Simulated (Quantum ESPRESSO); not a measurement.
# Al (Fm-3m) in Quantum ESPRESSO: notebook, part 2 of 2

Quantum ESPRESSO 7.5.

### 5 Equation of state, OLYP+D4

run.py reads:

```python
import numpy as np
from ase.calculators.espresso import Espresso, EspressoProfile
from ase.io import read

atoms = read('Al.xyz')

input_data = {
    'control': {'calculation': 'scf', 'prefix': 'pwscf', 'outdir': './tmp', 'tprnfor': True, 'tstress': True, 'disk_io': 'nowf'},
    'system': {'ecutwfc': 40.0, 'nbnd': 6, 'input_dft': 'XC-000I-000I-110L-131L-000I-000I', 'occupations': 'smearing', 'smearing': 'fd', 'degauss': 0.00367493},
    'electrons': {'conv_thr': 2e-10, 'electron_maxstep': 120, 'mixing_beta': 0.5},
}
pseudopotentials = {'Al': 'Al.upf'}
profile = EspressoProfile(command='pw.x', pseudo_dir='pseudo')
dft = Espresso(profile=profile, input_data=input_data, pseudopotentials=pseudopotentials, kpts=(11, 11, 11), koffset=(0, 0, 0))
from ase.calculators.mixing import SumCalculator
from dftd4.ase import DFTD4
d4 = DFTD4(method='olyp')
atoms.calc = SumCalculator([dft, d4])

from ase.eos import EquationOfState
from ase.units import GPa
cell, v, e = atoms.cell.copy(), [], []
for x in [0.94, 0.96, 0.98, 1.0, 1.02, 1.04, 1.06]:
    atoms.set_cell(cell * x ** (1 / 3), scale_atoms=True)
    v.append(atoms.get_volume() / len(atoms))
    e.append(atoms.get_potential_energy() / len(atoms))
    print(f'V {v[-1]:.6f} A^3/atom  E {e[-1]:.8f} eV/atom')
v0, e0, b0 = EquationOfState(v, e, eos='birchmurnaghan').fit()
print(f'V0 {v0:.5f} A^3/atom  E0 {e0:.6f} eV/atom  B0 {b0 / GPa:.2f} GPa')
```

Al.xyz reads:

```xyz
1
Lattice="0.0000000000 2.0248050000 2.0248050000 2.0248050000 0.0000000000 2.0248050000 2.0248050000 2.0248050000 0.0000000000" Properties=species:S:1:pos:R:3 pbc="T T T"
Al     0.0000000000      0.0000000000      0.0000000000
```

Potentials or basis: PseudoDojo 0.4.1 SR PBE standard.

Launch:

```console
$ OMP_NUM_THREADS=1 python run.py
```

Log:

```text
<dir> UserWarning: The minimum volume of your fit is not in your volumes.  You may not have a minimum in your dataset!
  warnings.warn(
V 15.606570 A^3/atom  E -63.28809737 eV/atom
V 15.938625 A^3/atom  E -63.27241993 eV/atom
V 16.270679 A^3/atom  E -63.25369484 eV/atom
V 16.602734 A^3/atom  E -63.23228083 eV/atom
V 16.934789 A^3/atom  E -63.20848594 eV/atom
V 17.266843 A^3/atom  E -63.18260696 eV/atom
V 17.598898 A^3/atom  E -63.15492795 eV/atom
V0 14.52374 A^3/atom  E0 -63.312499 eV/atom  B0 110.65 GPa
```

espresso.pwi:

```text
&CONTROL
   calculation      = 'scf'
   tstress          = .true.
   tprnfor          = .true.
   outdir           = './tmp'
   prefix           = 'pwscf'
   disk_io          = 'nowf'
   pseudo_dir       = 'pseudo'
/
&SYSTEM
   nbnd             = 6
   ecutwfc          = 40.0
   occupations      = 'smearing'
   degauss          = 0.00367493
   smearing         = 'fd'
   input_dft        = 'XC-000I-000I-110L-131L-000I-000I'
   ntyp             = 1
   nat              = 1
   ibrav            = 0
/
&ELECTRONS
   electron_maxstep = 120
   conv_thr         = 2e-10
   mixing_beta      = 0.5
/
&IONS
/
&CELL
/
&FCP
/
&RISM
/
ATOMIC_SPECIES
Al 26.9815385 Al.upf

K_POINTS automatic
11 11 11  0 0 0

CELL_PARAMETERS angstrom
0.00000000000000 2.06451714090462 2.06451714090462
2.06451714090462 0.00000000000000 2.06451714090462
2.06451714090462 2.06451714090462 0.00000000000000

ATOMIC_POSITIONS angstrom
Al 0.0000000000 0.0000000000 0.0000000000
```

espresso.pwo:

```text
This program is part of the open-source Quantum ESPRESSO suite
     for quantum simulation of materials; please cite
         "P. Giannozzi et al., J. Phys.:Condens. Matter 21 395502 (2009);
         "P. Giannozzi et al., J. Phys.:Condens. Matter 29 465901 (2017);
         "P. Giannozzi et al., J. Chem. Phys. 152 154105 (2020);
     in publications or presentations arising from this work. More details at

Warning: card &CELL ignored
Warning: card &FCP ignored
Warning: card &RISM ignored

     IMPORTANT: XC functional enforced from input :
     Exchange-correlation= XC-000I-000I-110L-131L-000I-000I
                           (   0   0 110 131   0   0   0)
     Any further DFT definition will be discarded
     Please, verify this is what you really want

[... 413 lines left out ...]
!    total energy              =      -4.59031079 Ry
     estimated scf accuracy    <          8.3E-11 Ry
     smearing contrib. (-TS)   =      -0.00030386 Ry
     internal energy E=F+TS    =      -4.59000692 Ry

     The total energy is F=E-TS. E is the sum of the following terms:
     one-electron contribution =       2.78041101 Ry
     hartree contribution      =       0.00687427 Ry
     xc contribution           =      -2.08892705 Ry
     ewald contribution        =      -5.28836515 Ry

     convergence has been achieved in   6 iterations

     Forces acting on atoms (cartesian axes, Ry/au):

     atom    1 type  1   force =     0.00000000    0.00000000    0.00000000

     Total force =     0.000000     Total SCF correction =     0.000000

     Computing stress (Cartesian axis) and pressure

          total   stress  (Ry/bohr**3)                   (kbar)     P=      -74.01
  -0.00050309   0.00000000  -0.00000000          -74.01        0.00       -0.00
   0.00000000  -0.00050309   0.00000000            0.00      -74.01        0.00
   0.00000000   0.00000000  -0.00050309            0.00        0.00      -74.01

=------------------------------------------------------------------------------=
   JOB DONE.
=------------------------------------------------------------------------------=
```

Results:

```
Equilibrium volume : 14.52 Å³/atom (rough: see the caveat)
Bulk modulus       : 111 GPa (rough)
```

Energy against volume, from the lowest point:
| volume (Å³/atom) | energy (meV/atom) |
| --- | --- |
| 15.607 | 0.00 |
| 15.939 | 15.68 |
| 16.271 | 34.40 |
| 16.603 | 55.82 |
| 16.935 | 79.61 |
| 17.267 | 105.49 |
| 17.599 | 133.17 |

Caveat: the potentials were made for another functional, which shifts forces and pressure; the minimum lies near or beyond the end of the volumes run.

### 6 Summary

```tsv
level	V0 of scaled cells (Å³/atom)	B0 (GPa)
BLYP+D4	16.15	75
PW91+D4	16.11	83
BP86+D4	-	-
OLYP+D4	-	-
```

Alike in all rows: task equation of state; potentials or basis PseudoDojo 0.4.1 SR PBE standard; no spin polarisation; cell as given; k mesh 11 × 11 × 11; cutoff (eV) 544; smearing fermi-dirac 0.05 eV.

Caveats: the potentials were made for another functional, which shifts forces and pressure; the minimum lies near or beyond the end of the volumes run (some runs).

Total energies depend on the potentials used, so only differences within one code and one set of settings carry meaning.

### 7 Comparison with measurements

Step 2. Measured bulk modulus of Al: 76.9 GPa (quoted in “The interpretation of polycrystalline coherent inelastic neutron scattering from aluminium”, 2013, pmc:3831299). This calculation gives 75 GPa (-3.0 %). The fit is for a static lattice scaled at fixed shape and fixed fractional positions.

Step 3. Measured bulk modulus of Al: 76.9 GPa (quoted in “The interpretation of polycrystalline coherent inelastic neutron scattering from aluminium”, 2013, pmc:3831299). This calculation gives 83 GPa (+7.9 %). The fit is for a static lattice scaled at fixed shape and fixed fractional positions.
